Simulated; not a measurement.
**MnCl2 (Scacchite): convergence with k mesh**

Crystal: MnCl2 (Scacchite).

```xyz
3
Lattice="1.8430 1.0641 5.8233 -1.8430 1.0641 5.8233 0.0000 -2.1281 5.8233" Properties=species:S:1:pos:R:3 pbc="T T T"
Mn   -0.0236   -0.0703   -0.0453
Cl   -0.0061    0.0023   13.0798
Cl   -0.0064   -0.0325    4.4111
```

The cell isn't the ideal one: atoms moved at random, drawn with an rms of 0.05 Å.

```yaml
Program: an electronic-structure code
Task: convergence study
Functional: PBEsol
Potentials_or_basis: built-in PAW
Cutoff: "420 eV (not typed: the program's choice for these potentials)"
k_mesh: 3 × 3 × 3
Occupations: gaussian, width 0.1 eV
Spin: collinear spin, ferromagnetic start
Starting_moments: "[4.0, 0.0, 0.0] μB"
Hubbard_terms: Mn d U = 7 eV
```

These are the settings of the first run; the series varies k mesh, with any setting tied to it.

Hardware: 2 threads of Arm Neoverse V2, on a shared host.

```csv
k mesh,"energy less the tightest run, at zero smearing (meV/atom)",pressure (GPa),gap on the mesh (eV),SCF cycles,CPU time (s),peak memory (GiB)
3 × 3 × 3,16.60,1.13,4.112,12,7.8,0.35
4 × 4 × 4,2.12,0.88,4.092,12,16,0.44
5 × 5 × 5,0.33,0.84,4.102,12,30,0.51
6 × 6 × 6,0.06,0.84,4.092,12,51,0.65
8 × 8 × 8,0.00,0.83,4.092,12,120,1.1
10 × 10 × 10,0.00,0.83,4.092,12,230,1.8
12 × 12 × 12,0.00,0.83,4.092,12,390,2.8
14 × 14 × 14,0.00,0.83,4.092,12,620,4.3
```

Against the tightest run, the energy stays within 1 meV/atom from 5 × 5 × 5 on; the pressure stays within 0.1 GPa from 4 × 4 × 4 on; the gap on the mesh stays within 0.01 eV from 4 × 4 × 4 on. Meshes of other sizes hit other points, so gaps and Fermi surfaces needn't settle smoothly. The tightest run that finished is the yardstick and may itself not be fully converged.

Caveat, for the tightest run too: the magnetic or orbital state may not be the lowest; a cell with one magnetic atom can't hold antiferromagnetic order, which such compounds often take; the PAW data sets come from PBE, with cores solved anew for the run's functional, which leaves a small shift of forces and pressure. The state reached can hang on the start; a lower one may exist.
